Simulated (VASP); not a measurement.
Runs of VASP 6.6.1 on KNbO3. Symmetry: Pm-3m, No. 221, cubic system. The conventional cell has a = 4.029 Å, b = 4.029 Å, c = 4.029 Å, α = 90.00°, β = 90.00°, γ = 90.00°. Around Nb (site symmetry m-3m) lie 6 O at 2.01 Å. K (site symmetry m-3m) has 12 O at 2.85 Å as nearest neighbours. O (site symmetry 4/mmm) has 2 Nb at 2.01 Å as nearest neighbours. Measurements of this composition are mostly on another form, of space group No. 38.

| level | gap on the mesh (eV) | pressure (GPa) | relaxed volume (Å³/atom) |
| --- | --- | --- | --- |
| PBEsol | 1.62 | 0.0 | 12.66 |
| optB88-vdW | 1.66 | 0.0 | (a) |
| vdW-DF-cx | 1.65 | 0.0 | 12.74 |
| SCAN | 2.05 | 0.1 | 12.69 |
| RPBE | 1.60 | 0.0 | (b) |

Alike in all rows: task relaxation of cell and atoms; potentials or basis VASP PAW PBE potentials, release 64 (Nb_sv, K_sv, O); no spin polarisation; cell relaxed; k mesh 5 × 5 × 5; cutoff (eV) 600; smearing fermi-dirac 0.05 eV.

Q: Estimate the missing entries.

A: (a) 12.92; (b) 13.35.

Caveats: the PAW data sets were made with another functional, which shifts forces and pressure a little; an odd mesh through Γ misses points on the zone boundary, where band edges often lie.

A k mesh can miss the band edges, and the runs leave out spin-orbit coupling on Nb.

Runs at the PBE level aren't shown here.

Wall times with 5 atoms in the input: PBEsol cell relaxation, 40 s; RPBE cell relaxation, 48 s; optB88-vdW cell relaxation, 1.8 min; vdW-DF-cx cell relaxation, 1.9 min; SCAN cell relaxation, 2.6 min. They ran on one MPI rank of Intel Xeon Platinum 8488C (Sapphire Rapids). Launch command: `mpirun -np 1 vasp_std > vasp.out`. This isn't a like-for-like benchmark. The hosts were shared with other jobs.
